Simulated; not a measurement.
Runs of the program on BiO. It takes space group R3m (No. 160, trigonal). Conventional cell: a = 4.000 Å, b = 4.000 Å, c = 9.367 Å, α = 90.00°, β = 90.00°, γ = 120.00°. Bi (site symmetry 3m) has 4 O at 2.41 to 2.44 Å as nearest neighbours. O (site symmetry 3m) is surrounded by 4 Bi at 2.41 to 2.44 Å. The cell comes from a database or a generator and needn't be the stable form of this composition.

```tsv
task	level	k mesh	q mesh	points for each segment of the path	mesh quality	gap on the mesh (eV)	pressure (GPa)	largest force (eV/Å)
projected density of states	PBE0	5 × 5 × 5	-	-	coarse	none	-3.1	0.04
projected density of states	RPBE	5 × 5 × 5	-	-	coarse	none	(b)	-
projected density of states	revPBE	5 × 5 × 5	-	-	coarse	none	1.9	0.01
projected density of states	BLYP	5 × 5 × 5	-	-	coarse	none	(a)	0.01
phonons	PBEsol	8 × 8 × 8	2 × 2 × 2	8	not flagged	none	-	-
```

Alike in all rows: potentials or basis built-in PAW; no spin polarisation; cell as given; cutoff (eV) 420; smearing fermi-dirac 0.05 eV.

Q: Fill in the values left out.

A: (a) 4.0; (b) 2.4.

Caveats: some runs use coarse meshes; spin-orbit coupling is left out, which moves the levels of the heavy elements; an odd number of electrons without spin polarisation forces a metal; a magnetic or distorted state may lie lower; the PAW data sets come from PBE, with cores solved anew for the run's functional, which leaves a small shift of forces and pressure; the thresholds are loose for stress (some runs); some modes are imaginary (some runs); some levels weren't fully converged (some runs).

A k mesh can miss the band edges, and the runs leave out spin-orbit coupling on Bi.

A gap of «none» marks a metal or a gap under the smearing width.

Runs at the PBE level aren't shown here.

Time and hardware: 5 timed runs behind this needed 3 to 91 s of wall time each (median 3.1 s), on 2 threads of Arm Neoverse V1. Of these: PBEsol phonon run, 91 s. Launch command: `dft run input.yaml --threads 2 --pin off --max-ram 5632MiB --backend cpu --events-out ev --progress --plain --runs-dir out`. The hosts were shared, and the program was a development build.
